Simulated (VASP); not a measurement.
# SiRu under changes of volume

One of the cells (12.647 Å³/atom); the others are scaled copies at fixed shape and fractional positions:

```
Ru Si
1.0
     2.93544    0.00000    0.00000
     0.00000    2.93544    0.00000
     0.00000    0.00000    2.93544
Ru Si
1 1
Cartesian
  0.0000 0.0000 0.0000
  1.4677 1.4677 1.4677
```

The cell comes from a database or a generator and needn't be the stable form of this composition.

```yaml
Program: VASP 6.6.1
Functional: PBE
Potentials_or_basis: VASP PAW PBE potentials, release 64 (Ru_pv, Si)
Cutoff: 520 eV
k_mesh: 9 × 9 × 9
Occupations: fermi-dirac, width 0.05 eV
Spin: no spin polarisation
```

| volume (Å³/atom) | energy over the lowest point (meV/atom) | pressure (GPa) |
| --- | --- | --- |
| 11.655 | ? | ? |
| 11.903 | 41.78 | 18.4 |
| 12.151 | 18.30 | 11.8 |
| 12.647 | 0.00 | 0.3 |
| 12.895 | 3.22 | -4.5 |
| 13.143 | 13.55 | -8.8 |

Question: What does the run at 11.655 Å³/atom give?

Answer: Energy over the lowest point 76.16 meV/atom; pressure 25.8 GPa.

Worked out: A Birch-Murnaghan fit of order 3 (a polynomial in V^(-2/3)) to the other rows has its minimum at 12.67 Å³/atom with B0 = V·E''(V) = 259 GPa and B' = 4.6. It gives 76.32 meV/atom at 11.655 Å³/atom, against the run's 76.16, and -dE/dV = 26.2 GPa, against 25.8.

Energies are extrapolated to zero smearing.

Run times: 5 timed runs behind this (PBE equation of state; inputs of 2 atoms) needed 7.9 to 8.9 s of wall time each (median 8.5 s), on one MPI rank of Intel Xeon 6975P-C (Granite Rapids). Launch command: `mpirun -np 1 vasp_std > vasp.out`. The hosts were shared with other jobs, which can slow a run.
